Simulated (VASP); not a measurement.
The system is ZrSiS.

```
CELL_PARAMETERS angstrom
3.54400 0.00000 0.00000
0.00000 3.54400 0.00000
0.00000 0.00000 8.05500
ATOMIC_POSITIONS crystal
Zr 0.00000 0.50000 0.27250
Zr 0.50000 0.00000 0.72750
Si 0.00000 0.00000 0.00000
Si 0.50000 0.50000 0.00000
S 0.00000 0.50000 0.62200
S 0.50000 0.00000 0.37800
```

| Quantity | Value |
| --- | --- |
| Program | VASP 6.6.1 |
| Task | relaxation of cell and atoms |
| Functional | RPBE |
| Potentials or basis | VASP PAW PBE potentials, release 64 (Zr_sv, Si, S) |
| Cutoff | 600 eV |
| k mesh | 10 × 10 × 6 |
| Occupations | methfessel-paxton, width 0.1 eV |
| Spin | no spin polarisation |

At the start: pressure 4.2 GPa; volume 16.86 Å³/atom.

Q: How do energy, volume and symmetry change on relaxing?

A: Over 11 steps the energy falls by 9.7 meV/atom and the volume is 17.47 Å³/atom (+3.6 %); space group P4/nmm (No. 129, to 0.05 Å).

The path:
```
step  energy change (eV)  largest force (eV/Å)  pressure (GPa)  volume (Å³)
   1              0.0000                0.3383            4.22       101.17
   2             -0.0108                0.2409           -3.71       107.81
   3             -0.0472                0.2788           -0.25       104.63
   4             -0.0535                0.1228           -0.09       104.60
   5             -0.0557                0.0904            0.08       104.57
   6             -0.0576                0.0608            0.00       104.69
   7             -0.0577                0.0529           -0.02       104.73
   8             -0.0582                0.0290            0.04       104.72
   9             -0.0584                0.0054            0.12       104.72
  10             -0.0583                0.0021           -0.18       104.99
  11             -0.0584                0.0032            0.00       104.82
```

Final structure:
```
Zr Si S
1.0
     3.56788    0.00000    0.00000
     0.00000    3.56788    0.00000
     0.00000    0.00000    8.23453
Zr Si S
2 2 2
Direct
  0.00000 0.50000 0.26708
  0.50000 0.00000 0.73292
  0.00000 0.00000 0.00000
  0.50000 0.50000 0.00000
  0.00000 0.50000 0.62345
  0.50000 0.00000 0.37655
```

Caveat: the PAW data sets were made with another functional, which shifts forces and pressure a little.

The RPBE cell relaxation behind this (6 atoms in its input) took 7.2 min of wall time on 2 MPI ranks of Intel Xeon Platinum 8488C (Sapphire Rapids). The command was `mpirun -np 2 vasp_std > vasp.out`. The host was shared, so the time is rough.
